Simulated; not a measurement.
## Property card for SrRh$_{2}$

Computed with DFT PBE, scalar-relativistic, plane waves, PAW.

Settings: cutoff 420 eV, Γ-centred mesh 8×8×8 on the computed 6-atom cell, Gaussian smearing of 0.10 eV; no spin polarisation.

The structure is relaxed at this level of theory with its symmetry kept. Whether it is the stable form of this composition wasn't checked.

The structure is cubic, space group Fd-3m (No. 227). Conventional cell: a = 7.752 Å, b = 7.752 Å, c = 7.752 Å, α = 90.00°, β = 90.00°, γ = 90.00°. Sr (site symmetry -43m) has 12 Rh at 3.21 Å and 4 Sr at 3.36 Å as nearest neighbours. Rh (site symmetry -3m) is surrounded by 6 Rh at 2.74 Å.

```json
{
  "Volume per atom": "19.41 Å³",
  "Formation energy from the elements' standard states (uncorrected)": "-0.236 eV/atom",
  "Kohn–Sham band gap": "none (metal)",
  "Density of states at the Fermi level": "10.71 states/eV per cell",
  "Löwdin character within 0.5 eV of the Fermi level": "Rh 4d 91 %",
  "Bulk modulus": "107 GPa",
  "Its pressure derivative": "4.7",
  "Bader charges (e)": "Sr (2 in the cell) 1.23, Rh (4 in the cell) -0.62"
}
```

Cost: 9 runs of about 3.3 core-minutes in all, on Arm Neoverse V1 (shared hosts).